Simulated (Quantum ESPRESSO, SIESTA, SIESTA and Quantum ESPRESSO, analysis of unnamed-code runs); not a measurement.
# Ti_Al in AlN (P6_3mc): how far do the levels depend on the basis, the k-points and the program? (SIESTA and Quantum ESPRESSO)

We place the charge-transition levels of Ti_Al in AlN (P6_3mc) with atom-centred orbitals, then repeat the energies at other levels of method to see what holds. Model: a cell of 72 host atoms with 1 Al taken out and 1 Ti put in.

Calculated with SIESTA and Quantum ESPRESSO; SIESTA numerical-orbital DFT, PBEsol, DZP basis, PseudoDojo 0.4.1 potentials converted to PSML; charged supercells in a uniform background, point-charge correction with alignment at far sites.

## 1. The starting structure

The cell holds 72 atoms: 35 Al, 36 N and 1 Ti. Cell: a = 9.367 Å, b = 9.367 Å, c = 10.011 Å, α = 90.0°, β = 90.0°, γ = 120.0°. It derives from AlN (space group P6_3mc). Nearest the centre at fractional (0.444, 0.556, 0.500): Ti34 at 0.00 Å, N11 at 1.90 Å, N43 at 1.90 Å, N35 at 1.90 Å, N40 at 1.91 Å, Al33 at 3.08 Å, Al37 at 3.08 Å, Al9 at 3.08 Å.

Coordinates:

```
CELL_PARAMETERS angstrom
9.36706 -0.00002 0.00000
-4.68354 8.11210 0.00000
0.00000 0.00000 10.01083
ATOMIC_POSITIONS crystal
Al 0.22222 0.11111 0.24963
Al 0.11111 0.22222 0.49963
N 0.22222 0.11111 0.44036
N 0.11111 0.22222 0.19036
Al 0.22222 0.11111 0.74963
Al 0.11111 0.22222 0.99963
N 0.22222 0.11111 0.94036
N 0.11111 0.22222 0.69036
Al 0.22222 0.44444 0.24963
Al 0.11111 0.55556 0.49963
N 0.22222 0.44444 0.44036
N 0.11111 0.55556 0.19036
Al 0.22222 0.44444 0.74963
Al 0.11111 0.55556 0.99963
N 0.22222 0.44444 0.94036
N 0.11111 0.55556 0.69036
Al 0.22222 0.77778 0.24963
Al 0.11111 0.88889 0.49963
N 0.22222 0.77778 0.44036
N 0.11111 0.88889 0.19036
Al 0.22222 0.77778 0.74963
Al 0.11111 0.88889 0.99963
N 0.22222 0.77778 0.94036
N 0.11111 0.88889 0.69036
Al 0.55556 0.11111 0.24963
Al 0.44444 0.22222 0.49963
N 0.55556 0.11111 0.44036
N 0.44444 0.22222 0.19036
Al 0.55556 0.11111 0.74963
Al 0.44444 0.22222 0.99963
N 0.55556 0.11111 0.94036
N 0.44444 0.22222 0.69036
Al 0.55556 0.44444 0.24963
Ti 0.44444 0.55556 0.49963
N 0.55556 0.44444 0.44036
N 0.44444 0.55556 0.19036
Al 0.55556 0.44444 0.74963
Al 0.44444 0.55556 0.99963
N 0.55556 0.44444 0.94036
N 0.44444 0.55556 0.69036
Al 0.55556 0.77778 0.24963
Al 0.44444 0.88889 0.49963
N 0.55556 0.77778 0.44036
N 0.44444 0.88889 0.19036
Al 0.55556 0.77778 0.74963
Al 0.44444 0.88889 0.99963
N 0.55556 0.77778 0.94036
N 0.44444 0.88889 0.69036
Al 0.88889 0.11111 0.24963
Al 0.77778 0.22222 0.49963
N 0.88889 0.11111 0.44036
N 0.77778 0.22222 0.19036
Al 0.88889 0.11111 0.74963
Al 0.77778 0.22222 0.99963
N 0.88889 0.11111 0.94036
N 0.77778 0.22222 0.69036
Al 0.88889 0.44444 0.24963
Al 0.77778 0.55556 0.49963
N 0.88889 0.44444 0.44036
N 0.77778 0.55556 0.19036
Al 0.88889 0.44444 0.74963
Al 0.77778 0.55556 0.99963
N 0.88889 0.44444 0.94036
N 0.77778 0.55556 0.69036
Al 0.88889 0.77778 0.24963
Al 0.77778 0.88889 0.49963
N 0.88889 0.77778 0.44036
N 0.77778 0.88889 0.19036
Al 0.88889 0.77778 0.74963
Al 0.77778 0.88889 0.99963
N 0.88889 0.77778 0.94036
N 0.77778 0.88889 0.69036
```

Known beforehand: the electronic dielectric constant, (4.46, 4.46, 4.69), and the static one, (8.01, 8.01, 9.50), from a response run on this crystal (DFPT, PBEsol, Quantum ESPRESSO) at that run's own cell.

The cell's shortest repeat is 9.4 Å.

The primitive cell was relaxed at this level beforehand, to 42.26 Å³.

The defect-free supercell was relaxed beforehand, from displaced atoms: they ended at most 0.01 Å from the sites they started about, so the symmetric structure holds.

## 2. Band edges

Levels are counted from the valence top, which comes from the unit cell, dense mesh; the energy of the host comes from the defect-free supercell at the defects' own k-points, so that the host's part of the sampling error cancels.

Input file host.fdf:

```
SystemName                      AlN
SystemLabel                     host
NumberOfSpecies                 2
NumberOfAtoms                   4
%block ChemicalSpeciesLabel
  1   13 Al
  2    7 N
%endblock ChemicalSpeciesLabel
LatticeConstant                 1.0 Ang
%block LatticeVectors
     3.122353000    -0.000006000     0.000000000
    -1.561181000     2.704034000     0.000000000
     0.000000000     0.000000000     5.005415000
%endblock LatticeVectors
AtomicCoordinatesFormat         Fractional
%block AtomicCoordinatesAndAtomicSpecies
     0.666665682     0.333334566     0.499261899  1
     0.333334318     0.666665434     0.999261799  1
     0.666667319     0.333332717     0.880714386  2
     0.333332681     0.666667283     0.380714486  2
%endblock AtomicCoordinatesAndAtomicSpecies
%block kgrid.MonkhorstPack
   12   0   0  0.00
    0  12   0  0.00
    0   0   6  0.00
%endblock kgrid.MonkhorstPack
XC.Functional                   GGA
XC.Authors                      PBEsol
PAO.BasisSize                   DZP
PAO.EnergyShift                 0.005 Ry
Mesh.Cutoff                     300 Ry
OccupationFunction              FD
ElectronicTemperature           0.01 eV
MaxSCFIterations                150
SCF.MustConverge                true
SCF.Mixer.Method                Pulay
SCF.Mixer.Weight                0.2
SCF.Mixer.History               10
SCF.DM.Tolerance                1.0e-4
SCF.H.Tolerance                 1.0e-3 eV
WriteForces                     true
Charge.Mulliken                 end
```

On the command line:

```console
OMP_NUM_THREADS=1 siesta host.fdf > host.out
```

The program printed:

```text
Version         : 5.4.2

                           ***********************
                           *  WELCOME TO SIESTA  *
                           ***********************

[...]
reinit: Reading from file host.fdf

reinit: -----------------------------------------------------------------------
reinit: System Name: AlN
reinit: -----------------------------------------------------------------------
reinit: System Label: host
reinit: -----------------------------------------------------------------------

initatom: Reading input for the pseudopotentials and atomic orbitals ----------
Species number:   1 Atomic number:   13 Label: Al
Species number:   2 Atomic number:    7 Label: N

[... pseudopotential checks and orbital generation ...]

prinput: Basis input

PAO.BasisType split

%block ChemicalSpeciesLabel
    1   13 Al                      # Species index, atomic number, species label
    2    7 N                       # Species index, atomic number, species label
%endblock ChemicalSpeciesLabel

%block PAO.Basis                 # Define Basis set
# WARNING: This information might be incomplete!
[...]
(Free)E + p*V (eV/cell)     -693.9155
Target enthalpy (eV/cell)     -693.9241
[...]
siesta: Final energy (eV):
siesta:  Band Struct. =    -214.954279
siesta:       Kinetic =     440.615373
siesta:       Hartree =     152.955617
siesta:         Exch. =    -206.292368
siesta:         Corr. =     -22.097524
siesta:   Exch.-corr. =    -228.389891
siesta:  Ion-electron =    -712.026078
siesta:       Ion-ion =    -347.079087
siesta:         Total =    -693.924066
siesta:         Fermi =      -6.458075
[...]
siesta: Stress tensor (static) (eV/Ang**3):
siesta:    -0.000547    0.000008   -0.000000
siesta:     0.000008   -0.000538    0.000000
siesta:    -0.000000    0.000000    0.000479
[...]
siesta: Cell volume =         42.260415 Ang**3
[...]
siesta: Pressure (static):
siesta:                Solid            Molecule  Units
siesta:           0.00000220          0.00000216  Ry/Bohr**3
siesta:           0.00020212          0.00019799  eV/Ang**3
siesta:           0.32383567          0.31722074  kBar
[...]
mulliken: Qtot =       16.000

Mulliken Atomic Populations:
Atom #   charge [q] valence [e]  Species
     1     0.213178    2.786822  Al
     2     0.213179    2.786821  Al
     3    -0.213178    5.213178  N
     4    -0.213178    5.213178  N
 Total    -0.000000

Job completed
```

Elapsed: 59 s, on 1 MPI rank of Arm Neoverse V1, shared host; peak memory 0.25 GiB.

The gap at this level is 4.15 eV.

Test of the sampling: at one point at (¼, ¼, ¼) the host's energy lies 16 meV an atom below its value on the primitive cell's dense mesh, close enough for the relaxations, while formation energies at this sampling may be off by a tenth of an eV or more.

(Part 1 of 4 ends here.)

[Logs are printed without paths, hosts, clocks, repeated set-up lines and the standing remarks that a program may print on its own settings, such as how far it seeks lower states.]

[Hosts, paths, dates, database ids (printed as entryN), source tags and the programs' standing remarks are cut or masked in the printed files.]

[For some hosts the program warned that the k-mesh of the response run may be too coarse for force constants and the static dielectric constant; such warnings are not shown here.]

[Charge tables in the logs are Mulliken or Hirshfeld populations, whose sizes and signs can differ; where basis functions stand at a vacancy, SIESTA counts their charge against the missing atom's valence.]

[In relaxation paths of CP2K, step 0 can be the structure after the first move, since the trajectory file begins there, and the last row can be the final structure solved once more.]

[This study's Quantum ESPRESSO runs used version 7.5.]
